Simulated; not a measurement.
## Charge transition levels of the B on the Al site in AlAs, term by term

Computed with DFT PBE, scalar-relativistic, plane waves, PAW. Settings: 420 eV cutoff, 2×2×2 k-mesh, shifted by half a step, Gaussian smearing of 0.01 eV, collinear spin in charge +1, -1 alone.

Host crystal, relaxed:

```
Al As
1.0
     0.00000    2.86396    2.86396
     2.86396    0.00000    2.86396
     2.86396    2.86396    0.00000
Al As
1 1
Direct
  0.00000 0.00000 0.00000
  0.75000 0.75000 0.75000
```

The B on the Al site was set at (0.000, 0.000, 0.000) of the host cell, in a supercell of 32 sites (752 Å³), relaxed at fixed cell in each charge q, from a start with the atoms near it displaced at random. The host's Kohn–Sham gap is 1.50 eV and its static dielectric constant 11.6 (mean). For each charge: the supercell's free energy over the neutral one with q electrons exchanged at the valence band top, F(q) − F(0) + qE_v; the image-charge term; and the term that aligns the potential far from the defect with the host's.

```csv
q,F(q) − F(0) + qE_v (eV),image charge (eV),alignment (eV)
+1,0.462,0.198,-0.270
0,0.000,0.000,0.000
-1,1.639,0.198,0.114
```

Add the terms and find the levels between neighbouring charges, ε(q/q′) = [A(q′) − A(q)]/(q − q′), with and without the two corrections.

A(q): 0.389 eV for +1, 0.000 eV for 0, 1.951 eV for -1.
| level | corrected (eV over E_v) | uncorrected (eV) |
| --- | --- | --- |
| (+1/0) | -0.39 | -0.46 |
| (0/-1) | 1.95 | 1.64 |

As a check, a point charge in a simple cubic cell of this volume has q²αe²/(2εL) = 0.194 q² eV (e² = 14.40 eV Å, α = 2.837, L = 9.09 Å); the shape of the real cell can change it somewhat. The term grows as q², so it pushes donor levels down and acceptor levels up. The program doubts the alignment for q = +1, -1, so levels beside it are uncertain by about that term.

Which of these charges is lowest with the Fermi level at the valence band top, at mid-gap and at the conduction band bottom?

The line A(q) + qE_F that lies lowest gives the charge: 0 at E_F = 0.00 eV, 0 at E_F = 0.75 eV, 0 at E_F = 1.50 eV. (+1/0) and (0/-1) fall outside this Kohn–Sham gap, so the change of charge isn't reached within it; the real gap is usually wider and may hold a localised level, while a level that comes from a carrier in the host's bands only marks the band edge and moves with it. In charge +1, -1 the cell has partly filled levels, from a carrier spread over the host's bands, a defect level that the small cell broadens into a band, or a degenerate defect level, so the levels beside it are doubtful. In charge +1 the extra carrier may sit in the host's bands, sampled away from their edge; a term of -0.39 eV would put the level beside it at that edge (it also undoes corrections that don't apply to a spread carrier) and isn't included above. In charge -1 the extra carrier may sit in the host's bands, sampled away from their edge; a term of -0.45 eV would put the level beside it at that edge (it also undoes corrections that don't apply to a spread carrier) and isn't included above. Charges beyond those computed could lie lower near the band edges.

The neutral defect forms at 2.05 eV with atoms taken from and returned to the elements. What are the formation energies at those three Fermi levels, and what share of sites would hold the defect at 1200 K with E_F at mid-gap, if the host still stood at that temperature?

E_f = E_f(0) + A(q) + qE_F = 2.05, 2.05, 2.05 eV. In the dilute limit the share is exp(−E_f/k_BT) = exp(−2.045/0.1034) = 2.6×10⁻⁹, leaving out degeneracy and vibrational entropy. Both elements stand at their elemental potentials, a limit that the host or competing compounds often put out of reach. The small cell and the narrow Kohn–Sham gap leave errors of tenths of an eV or more, which change the share by orders of magnitude.

Cost: 7 of the runs behind this needed 0.82 s to 3.9 min of wall time each (median 16 s), on 1 to 8 threads of Arm Neoverse V1 or Arm Neoverse V2 (where recorded). Among them: PBE single point, 13 s on 4 threads; PBE relaxation (3 runs), 93 s to 3.9 min each on 4 threads. Launch command of the longest: `dft run input.yaml --threads 4 --pin off --max-ram 10240MiB --backend cpu --events-out ev --progress --plain --runs-dir out`. The times give a sense of scale, and aren't a controlled comparison. Some machines were shared with other jobs. The program was a development build.
